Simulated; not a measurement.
**What a change of settings does to a run on GdSe**

The cell is COD entry 9008640, as deposited and not checked against the literature; nothing was relaxed.

First run: DFT, PBE, all-electron LAPW, scalar-relativistic.

Command: `dft run input.yaml --threads 1 --pin off --max-ram 3072MiB --backend cpu --events-out ev --progress --plain --runs-dir out` The run took 2.3 min on 1 thread of Arm Neoverse V1 (shared host).

```yaml
crystal:
  lattice:
    - [0.0, 2.8855, 2.8855]
    - [2.8855, 0.0, 2.8855]
    - [2.8855, 2.8855, 0.0]
  atoms:
    - { symbol: Gd, position: [0.0, 0.0, 0.0], spin: 7.0 }
    - { symbol: Se, position: [0.5, 0.5, 0.5] }
magnetization:
  spin_polarized: true
kpoints:
  mp_grid: { grid: [12, 12, 12] }
  band_path:
    path:
      - [0.0, 0.0, 0.0]
      - [0.5, 0.0, 0.5]
      - [0.625, 0.25, 0.625]
      - [0.375, 0.375, 0.75]
      - [0.0, 0.0, 0.0]
      - [0.5, 0.5, 0.5]
      - [0.5, 0.25, 0.75]
      - [0.5, 0.0, 0.5]
    npoints: 14
scf:
  occupations: { method: fermi_dirac, width: 0.05 }
hamiltonian:
  xc: pbe
  pseudopotentials: { kind: all_electron, lapw: { basis_error: 0.00025 } }
output:
  forces: true
  stress: true
  eigenvalues: true
  populations: true
  dos: { projected: true, de: 0.2, e_range: [-14, 8] }
```

Result: converged; pressure 3.37 GPa; moment 6.79 μB; 13 SCF iterations.

Semilocal functionals without a Hubbard term describe localised f shells poorly; where the shell is localised, the real material differs.

No spin–orbit coupling, which matters for the heavy atoms here.

A second run of a changed input logged this at its end:

```
  atom   1  Gd    -0.00000000     0.00000000     0.00000000
  atom   2  Se     0.00000000     0.00000000    -0.00000000
  max |Σ_I F_I| component: 1.74e-26 eV/Å
--- Stress (GPa, compression-positive) ---
       43.279621      -0.000000      -0.000000
       -0.000000      43.279621       0.000000
       -0.000000       0.000000      43.279621
  P = ⅓ Tr σ = 43.2796 GPa (432.796 kbar)
--- Band table (eV) ---
  k-point 0 ↑: bands = ["-347.7182", "-254.8091", "-254.8091", "-254.8091", "-190.2245", "-129.6972", "-129.6972", "-129.6972", "-126.4853", "-126.4853", "-126.4853", "-126.3252", "-126.3252", "-29.9612", "-29.9612", "-29.9535", "-29.9535", "-29.9535", "-29.2478", "-6.8780", "-6.8780", "-6.8780", "2.2850", "11.8424", "11.8424", "11.8424", "11.9659", "12.0686", "12.0686", "12.0686", "14.6694", "14.6694", "14.6694", "15.6972", "15.6972", "15.6972", "16.8687", "16.8687", "17.4523", "22.9599", "29.1900"]
  k-point 0 ↓: bands = ["-341.9800", "-249.1110", "-249.1110", "-249.1110", "-190.1895", "-129.6586", "-129.6586", "-129.6586", "-120.7978", "-120.7978", "-120.7605", "-120.7605", "-120.7605", "-29.9128", "-29.9128", "-29.8995", "-29.8995", "-29.8995", "-26.1289", "-4.4704", "-4.4704", "-4.4704", "2.7775", "14.3036", "14.3036", "14.3036", "16.8088", "16.9368", "16.9368", "16.9368", "17.2130", "17.2130", "17.2130", "17.6216", "17.6216", "17.6216", "17.8231", "17.8231", "18.2414", "23.6916", "30.4501"]
--- Löwdin populations: 2 sites ---
  site symbol       q [e]    m [muB]
     0     Gd     63.3164     7.5285
     1     Se     34.5900     0.4488
  spilling = 0.000955 (of n_electrons = 98.000000)
```

**Question.** What was wrong with the input?

**Answer.** One k-point for a small cell, by this change (others could give a like log):
```diff
@@ -10,5 +10,5 @@
   spin_polarized: true
 kpoints:
-  mp_grid: { grid: [12, 12, 12] }
+  mp_grid: { grid: [1, 1, 1] }
   band_path:
     path:
@@ -24,4 +24,5 @@
 scf:
   occupations: { method: fermi_dirac, width: 0.05 }
+  max_iter: 60
 hamiltonian:
   xc: pbe
@@ -32,4 +33,3 @@
   eigenvalues: true
   populations: true
-  dos: { projected: true, de: 0.2, e_range: [-14, 8] }
```
